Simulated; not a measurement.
## What spin–orbit coupling does to the bands of YbO

```
Yb O
1.0
     0.00000    2.43000    2.43000
     2.43000    0.00000    2.43000
     2.43000    2.43000    0.00000
Yb O
1 1
Direct
  0.00000 0.00000 0.00000
  0.50000 0.50000 0.50000
```

Atom numbers follow the list: Yb1, O2.

Conventional cell: a = 4.860 Å, b = 4.860 Å, c = 4.860 Å, α = 90.00°, β = 90.00°, γ = 90.00°. Yb (atom 1) is surrounded by 6 O at 2.43 Å. O (atom 2) is surrounded by 6 Yb at 2.43 Å.

The cell comes from COD entry 9008772, which wasn't checked; take it as a given geometry.

Semilocal functionals without a Hubbard term describe localised f shells poorly; where the shell is localised, the real material differs.

Methods: DFT, PBE, all-electron LAPW, scalar-relativistic; DFT, PBE, all-electron LAPW, Dirac equation with spin-orbit coupling.

Settings: a Γ-centred 13×13×13 k mesh, Fermi–Dirac smearing of 0.05 eV, basis error target 0.25 meV/atom, no spin polarisation.

Levels between -8 and 2 eV, each run counted from its own valence-band top where it has a gap, else its Fermi level. Scalar levels are listed once for both spins; with the coupling every spinor state is counted. Levels near the edges of the range can cross them.

At Γ (0.000, 0.000, 0.000) the scalar-relativistic levels are -4.44 (×3), -0.59, -0.57, -0.28 (×3), -0.07 (×3). What are they with spin–orbit coupling?

-4.76 (×2), -4.67 (×4), -1.68 (×2), -1.39 (×4), -0.84 (×2), -0.37 (×2), -0.11 (×4), 0.00 (×2).

At X (0.500, 0.000, 0.500) the scalar-relativistic levels are -5.14, -4.59 (×2), -0.83, -0.44, -0.41, -0.38 (×2), -0.34, -0.15 (×2). What are they with spin–orbit coupling?

-5.49 (×2), -4.86 (×2), -4.75 (×2), -1.64 (×4), -1.43 (×2), -1.11 (×2), -0.32 (×2), -0.31 (×2), -0.25 (×2), -0.07 (×2).

At W (0.500, 0.250, 0.750) the scalar-relativistic levels are -5.71, -5.06 (×2), -0.48 (×2), -0.40 (×2), -0.34, -0.32, -0.31. What are they with spin–orbit coupling?

-5.96 (×2), -5.50 (×2), -5.14 (×2), -1.65 (×2), -1.64 (×2), -1.61 (×2), -0.36 (×2), -0.33 (×2), -0.31 (×2), -0.25 (×2).

Of two timed runs behind this (inputs of 2 atoms), the shorter took 47 s of wall time and the longer 6.9 min, on one thread (processor not recorded). The program was a development build.
